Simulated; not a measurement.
## Equation of state of K$_{4}$BeAs$_{2}$ and its gap

A database entry relaxed whole under r2SCAN (R-3m):

```xyz
7
Lattice="2.8371 1.6380 8.6188 -2.8371 1.6380 8.6188 0.0000 -3.2760 8.6188" Properties=species:S:1:pos:R:3 pbc="T T T"
K     0.0000    0.0000    9.7217
K     0.0000    0.0000   16.1349
K     0.0000    0.0000    5.3906
K     0.0000    0.0000   20.4660
Be    0.0000    0.0000    0.0000
As    0.0000    0.0000    2.0691
As    0.0000    0.0000   23.7874
```

The cell was scaled uniformly, its shape held, and the atoms relaxed at each volume with plane-wave PAW DFT (r2SCAN, 500 eV, 6×6×6 Γ-centred mesh, fermi-dirac occupations of width 0.020 eV; no spin, no spin-orbit coupling). One row is withheld.

```tsv
volume (Å³/atom)	energy over the lowest (meV/atom)	pressure (GPa)	gap over mesh and path (eV)
32.271	7.6	1.25	1.496
32.958	3.2	0.79	1.435
33.645	0.8	0.37	1.376
34.331	0.0	0.00	1.320
35.018	?	?	?
35.705	2.8	-0.63	1.215
36.391	6.1	-0.91	1.166
```

Problem. Fit the pressures of the other rows to the third-order Birch-Murnaghan form.

Solution. With f = [(V₀/V)^(2/3) − 1]/2 and P = 3B₀f(1 + 2f)^(5/2)[1 + 3(B₀′ − 4)f/2], least squares gives V₀ = 34.34 Å³ an atom, B₀ = 17.6 GPa and B₀′ = 4.2; the rows miss the fit by less than 0.01 GPa. The slope of the energies differs from these pressures by less than 0.05 GPa.

Problem. How does the gap move with volume?

Solution. A parabola in ln(V/V₀) through the other rows has the slope dE_g/d ln V = -2.7 eV at V₀, so by B₀ the gap moves by +155 meV a GPa at this fixed shape: it widens under pressure.

Problem. What does the withheld row hold?

Solution. The fit gives -0.33 GPa at 35.018 Å³; the run gave -0.33 GPa and 0.7 meV an atom. Its gap is 1.266 eV, against 1.266 eV from the parabola.

Caveats: the shape of the cell was held, so B₀ is an upper bound where the axes differ in stiffness; 0 K, fixed nuclei; the symmetry was kept, and this need not be the phase that is stable at 0 K; one mesh for all volumes; r2SCAN gaps lie as a rule under measured ones; the slope of the gap can be off by tens of per cent, more where shallow d levels or spin-orbit coupling act on the edges; no spin-orbit coupling, which narrows gaps of heavier elements; pressure is positive in compression.

Timing: 8 timed runs behind this (inputs of 7 atoms) took 45 to 73 s of wall time each (median 62 s), on 2 threads of Intel Xeon Platinum 8488C (Sapphire Rapids). Launch command: `dft run input.yaml --threads 2 --pin off --max-ram 5632MiB --backend cpu --events-out ev --progress --plain --runs-dir out`. The hosts were shared with other jobs. The program was a development build.
